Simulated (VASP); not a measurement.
Runs of VASP 6.6.1 on ZrSnTe. The structure is tetragonal, space group P4/nmm (No. 129). Conventional cell: a = 4.097 Å, b = 4.097 Å, c = 8.786 Å, α = 90.00°, β = 90.00°, γ = 90.00°. Te (site symmetry 4mm) has 5 Zr at 3.07 to 3.13 Å as nearest neighbours. Around Sn (site symmetry -4m2) lie 4 Sn at 2.90 Å and 4 Zr at 3.09 Å. Zr (site symmetry 4mm) is surrounded by 5 Te at 3.07 to 3.13 Å and 4 Sn at 3.09 Å. The cell comes from a database or a generator and needn't be the stable form of this composition.

```csv
task,level,U,cell,cutoff (eV),gap on the mesh (eV),pressure (GPa),relaxed volume (Å³/atom),largest force (eV/Å)
relaxation of cell and atoms,LDA+U,Zr d U = 4 eV,relaxed,600,none,0.0,23.97,0.02
relaxation of cell and atoms,LDA+U,Zr d U = 6 eV,relaxed,600,none,0.0,24.42,0.01
relaxation of cell and atoms,LDA+U,Zr d U = 8 eV,relaxed,600,none,0.0,24.86,0.02
relaxation of cell and atoms,LDA,-,relaxed,600,none,-0.1,(a),0.01
```

Alike in all rows: potentials or basis VASP PAW LDA potentials, release 64 (Te, Sn_d, Zr_sv); no spin polarisation; k mesh 5 × 5 × 3; smearing fermi-dirac 0.05 eV.

Problem. Fill in the values left out.

Solution. (a) 23.18.

Caveats: U without spin polarisation on a metal has little footing (some runs); the U is typed as a test and isn't derived for this compound (some runs).

A k mesh can miss the band edges, and the runs leave out spin-orbit coupling on Sn, Te, Zr.

A gap of «none» marks a metal or a gap under the smearing width.

Not every run made on this cell is shown here.

Wall times with 6 atoms in the input: LDA+U cell relaxation (3 runs), 3.2 to 5.4 min each; LDA cell relaxation, 6.5 min. They ran on one MPI rank of Intel Xeon Platinum 8488C (Sapphire Rapids). Launch command: `mpirun -np 1 vasp_std > vasp.out`. The times give a sense of scale, and aren't a controlled comparison. The hosts were shared with other jobs, which can slow a run.
